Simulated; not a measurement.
HfW2:

```
CELL_PARAMETERS angstrom
0.00000 2.37353 6.90096
1.61820 0.00000 6.90096
1.61820 2.37353 0.00000
ATOMIC_POSITIONS crystal
W 0.67328 0.67328 0.32672
W 0.32672 0.32672 0.67328
Hf 0.00000 0.00000 0.00000
```

The cell comes from a database or a generator and needn't be the stable form of this composition.

| Item | Value |
| --- | --- |
| Program | unnamed code |
| Task | relaxation of cell and atoms |
| Functional | r2SCAN |
| Potentials or basis | built-in PAW |
| Cutoff | 500 eV (not typed: the program's choice for these potentials) |
| k mesh | 10 × 10 × 10 |
| Occupations | fermi-dirac, width 0.05 eV |
| Spin | no spin polarisation |

At the start: volume 17.67 Å³/atom.

Where does the relaxation end?

It ends after 5 steps and the volume is 17.41 Å³/atom (-1.5 %); space group Fmmm (No. 69, to 0.05 Å).

The path:
| step | energy change (eV) | largest force (eV/Å) | volume (Å³) |
| --- | --- | --- | --- |
| 1 | 0.0000 | 0.2404 | 53.01 |
| 2 | -0.0134 | 0.0230 | 52.33 |
| 3 | -0.0135 | 0.0008 | 52.23 |
| 4 | -0.0135 | 0.0001 | 52.24 |
| 5 | -0.0133 | 0.0001 | 52.24 |

Final structure:
```xyz
3
Lattice="0.0000 2.3474 6.8565 1.6228 0.0000 6.8565 1.6228 2.3474 0.0000" Properties=species:S:1:pos:R:3 pbc="T T T"
W     1.6228    2.3474    9.2369
W     1.6228    2.3474    4.4761
Hf    0.0000    0.0000    0.0000
```

Caveat: the plane-wave basis is chosen anew once the cell has moved, so the energies of steps on either side of that aren't comparable; the PAW data sets come from PBE, with cores solved anew for the run's functional, which leaves a small shift of forces and pressure.

Run time: the r2SCAN cell relaxation behind this (3 atoms in its input) took 98 s of wall time on 2 threads of Arm Neoverse V2, with a peak memory of 0.71 GiB. The command was `dft run input.yaml --threads 2 --pin off --max-ram 5632MiB --backend cpu --events-out ev --progress --plain --runs-dir out`. The host was shared, so the time is rough. The program was a development build.
